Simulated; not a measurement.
A plane-wave DFT run (scalar-relativistic PAW potentials unless the input names others): input and command.

```yaml
crystal:
  lattice:
    - [0.0, 2.88574, 5.115665]
    - [2.630497, 0.0, 5.115665]
    - [2.630497, 2.88574, 0.0]
  atoms:
    - { symbol: Ge, position: [0.781867, 0.781867, 0.218133] }
    - { symbol: Ge, position: [0.218133, 0.218133, 0.781867] }
    - { symbol: Ge, position: [0.27351, 0.72649, 0.27351] }
    - { symbol: Ge, position: [0.72649, 0.27351, 0.72649] }
basis:
  ecutwfc: 420
kpoints:
  mp_grid: { grid: [12, 12, 12] }
hamiltonian:
  xc: pbesol
scf:
  occupations: { method: fermi_dirac, width: 0.3 }
  n_extra_bands: 0
  max_iter: 80
output:
  forces: true
  eigenvalues: true
  stress: true
relax:
  adjacent_minimum: "off"
  f_tol: 0.005
  max_steps: 80
  cell: { stress_tol: 0.05 }
```

```bash
dft run input.yaml --threads 4 --pin off --max-ram 9216MiB --backend cpu --events-out ev --progress --plain --runs-dir out
```

Q: Will this input run?

A: The program refuses it, because of too few bands (scf.n_extra_bands: not typed → 0). Also changed, but not at fault: scf.occupations: {"method": "gaussian", "width": 0.1} → {"method": "fermi_dirac", "width": 0.3}. With the sound run's settings it is accepted.

Abridged log:
```
Error: inconsistent input (scf.n_extra_bands, scf.occupations.method): n_bands = 28 leaves no empty band above the 28 bands per channel that the deck's 56 electrons occupy, and the occupations search for the Fermi level (a smearing at a finite width, or tetrahedra): a level found among occupied bands alone can fill a metal as an insulator; raise scf.n_extra_bands until at least 29 bands are solved (omitted, it auto-derives to 37) (see scf.n_extra_bands in the input reference)
```